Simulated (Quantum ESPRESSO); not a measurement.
TePtSe under changes of volume

One of the cells (23.550 Å³/atom); the others are scaled copies at fixed shape and fractional positions:

```xyz
3
Lattice="3.9077 0.0000 0.0000 -1.9538 3.3841 0.0000 0.0000 0.0000 5.3424" Properties=species:S:1:pos:R:3 pbc="T T T"
Pt    0.0000    2.2561    5.3023
Te    0.0000    0.0000    1.3496
Se    1.9538    1.1280    4.0330
```

The cell comes from a database or a generator and needn't be the stable form of this composition.

| Quantity | Value |
| --- | --- |
| Program | Quantum ESPRESSO 7.5 |
| Functional | LDA |
| Potentials or basis | GBRV 1.5 LDA |
| Cutoff | 612 eV |
| Density cutoff | 4898 eV |
| k mesh | 8 × 8 × 5 |
| Occupations | fermi-dirac, width 0.05 eV |
| Spin | no spin polarisation |

| volume (Å³/atom) | energy over the lowest point (meV/atom) | pressure (GPa) | largest force (eV/Å) |
| --- | --- | --- | --- |
| 22.137 | ? | ? | ? |
| 22.608 | 0.00 | 0.7 | 0.651 |
| 23.079 | 1.16 | -1.8 | 0.398 |
| 23.550 | 9.16 | -3.9 | 0.316 |
| 24.021 | 23.21 | -5.9 | 0.407 |
| 24.492 | 42.59 | -7.6 | 0.565 |
| 24.962 | 66.67 | -9.1 | 0.710 |

**Question.** What does the run at 22.137 Å³/atom give?

**Answer.** Energy over the lowest point 6.60 meV/atom; pressure 3.5 GPa; largest force 0.978 eV/Å.

Worked out: A Birch-Murnaghan fit of order 3 (a polynomial in V^(-2/3)) to the other rows has its minimum at 22.77 Å³/atom with B0 = V·E''(V) = 122 GPa and B' = 4.9 at fixed shape and positions, which overstates the stiffness. It gives 6.55 meV/atom at 22.137 Å³/atom, against the run's 6.60, and -dE/dV = 3.7 GPa, against 3.5.

Energies are extrapolated to zero smearing.

Cost: 7 timed runs behind this (LDA single point; inputs of 3 atoms) needed 19 to 24 s of wall time each (median 21 s), on 2 MPI ranks of Intel Xeon 6975P-C (Granite Rapids). Launch command: `OMP_NUM_THREADS=1 mpirun -n 2 pw.x -nk 2 -in pw.in > pw.out`. The hosts were shared, so the times are rough.
